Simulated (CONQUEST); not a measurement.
# LaSb under changes of volume

One of the cells (34.170 Å³/atom); the others are scaled copies at fixed shape and fractional positions:

```
CELL_PARAMETERS angstrom
4.58912 0.00000 0.00000
0.00000 4.58912 0.00000
0.00000 0.00000 6.49000
ATOMIC_POSITIONS crystal
La 0.00000 0.00000 0.00000
La 0.50000 0.50000 0.50000
Sb 0.00000 0.00000 0.50000
Sb 0.50000 0.50000 0.00000
```

- Program: CONQUEST 1.3
- Functional: PBEsol
- Potentials or basis: PseudoDojo NC PBEsol, DZP, grid of 48 × 48 × 64 points
- k mesh: 6 × 6 × 4
- Occupations: fermi-dirac, width 0.05 eV
- Spin: no spin polarisation

| volume (Å³/atom) | energy over the lowest point (meV/atom) | pressure (GPa) |
| --- | --- | --- |
| 32.120 | 13.22 | 3.0 |
| 32.803 | 3.57 | 1.5 |
| 33.487 | 0.00 | 0.2 |
| 34.170 | 1.29 | -0.9 |
| 34.853 | 7.40 | -2.0 |
| 35.537 | 18.33 | -3.0 |
| 36.220 | ? | ? |

**Question.** What does the run at 36.220 Å³/atom give?

**Answer.** Energy over the lowest point 32.75 meV/atom; pressure -3.7 GPa.

Worked out: A Birch-Murnaghan fit of order 3 (a polynomial in V^(-2/3)) to the other rows has its minimum at 33.64 Å³/atom with B0 = V·E''(V) = 59 GPa (rough, since the energies scatter). It gives 33.25 meV/atom at 36.220 Å³/atom, against the run's 32.75, and -dE/dV = -4.0 GPa, against -3.7.

Energies are extrapolated to zero smearing.

Caveats: the basis of atomic orbitals isn't converged, which shifts pressures, moduli and gaps; the run breaks the cell's symmetry a little (some runs).

Cost: 7 timed runs behind this (PBEsol equation of state) needed 68 to 85 s of wall time each (median 70 s), on one thread of Intel Xeon 6975P-C (Granite Rapids). Launch command: `OMP_NUM_THREADS=1 Conquest`. The hosts were shared, so the times are rough.
